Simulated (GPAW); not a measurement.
The system is MgB2.

```
Mg B
1.0
     3.08500    0.00000    0.00000
    -1.54250    2.67169    0.00000
     0.00000    0.00000    3.52300
Mg B
1 2
Direct
  0.00000 0.00000 0.00000
  0.66667 0.33333 0.50000
  0.33333 0.66667 0.50000
```

| Quantity | Value |
| --- | --- |
| Program | GPAW 26.7.0 |
| Task | relaxation of cell and atoms |
| Functional | RPBE |
| Dispersion | D4 |
| Potentials or basis | the program's PAW data sets (release 1.2.1) made for this functional |
| Cutoff | 800 eV |
| Basis | pw |
| k mesh | 10 × 10 × 8 |
| Occupations | fermi-dirac, width 0.05 eV |
| Spin | no spin polarisation |

At the start: pressure -6.4 GPa; volume 9.68 Å³/atom.

**Question.** Where does the relaxation end?

**Answer.** Over 6 steps the energy falls by 9.8 meV/atom and the volume is 9.24 Å³/atom (-4.6 %); space group P6/mmm (No. 191, to 0.05 Å).

The path:
```csv
step,energy change (eV),largest force (eV/Å),pressure (GPa),volume (Å³)
1,0.0000,0.0000,-6.44,29.04
2,-0.0060,0.0000,-5.70,28.88
3,-0.0260,0.0000,0.44,27.69
4,-0.0265,0.0000,0.23,27.72
5,-0.0290,0.0000,-0.52,27.77
6,-0.0293,0.0000,-0.28,27.71
```

Final structure:
```
CELL_PARAMETERS angstrom
3.05517 0.00001 0.00000
-1.52758 2.64586 0.00000
0.00000 0.00000 3.42761
ATOMIC_POSITIONS crystal
Mg 0.00000 0.00000 0.00000
B 0.66667 0.33333 0.50000
B 0.33333 0.66667 0.50000
```

Caveat: the real-space grid changes only in steps as the cell moves; pairwise dispersion overbinds metals, which lowers pressure and volume.

Time and hardware: the RPBE+D4 cell relaxation behind this (3 atoms in its input) took 5 min on one thread of Intel Xeon at 2.7 GHz. The host was shared with other jobs.
